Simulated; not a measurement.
# Al2O3: the gap against volume

Al2O3, R3m, a = 3.016 Å, c = 17.323 Å. This isn't the usual stable structure of the compound. The program: PBEsol, PAW, 420 eV, Γ-centred 12×12×12 mesh on 5 atoms, Gaussian smearing 0.02 eV; no spin polarisation. Shape and atoms are relaxed at each volume; x = ln(V/V0) with V0 = 9.096 Å³/atom. The gap is read at the mesh points alone.

| x | gap y (eV) |
| --- | --- |
| -0.1278 | 5.166 |
| -0.0943 | 4.874 |
| -0.0619 | 4.595 |
| -0.0305 | ? |
| 0.0000 | 4.071 |
| 0.0296 | 3.824 |
| 0.0583 | 3.592 |
| 0.0953 | 3.294 |

Task: Fit a straight line to the other rows, give the volume deformation potential of the gap and its pressure coefficient, and predict the missing gap. B0 = 219.6 GPa.

Result: Means x = -0.01440, y = 4.2023; Σ(Δx)² = 0.04096, ΣΔxΔy = -0.3442; the slope is their ratio. y = 4.0813 − 8.4016 x. The slope is the deformation potential a = dE_g/d ln V = -8.40 eV, and dE_g/dP = −a/B0 = 38.3 meV/GPa. At x = -0.0305 the fit asked for gives 4.338 eV. The run gave 4.327 eV, so the fit is 0.011 eV too high, within twice the rms miss on the fitted rows (0.009 eV).

Semilocal functionals give gaps under the measured ones; changes of the gap mostly carry over better.

Wall-clock times with 5 atoms in the input, where recorded: PBEsol cell relaxation, 46 s on 4 threads of Arm Neoverse N1; PBEsol fixed-volume relaxation (7 runs), 57 to 97 s each on one thread of Arm Neoverse V1. The times give a sense of scale, and aren't a controlled comparison. The hosts were shared, so the times are rough. The program was a development build.
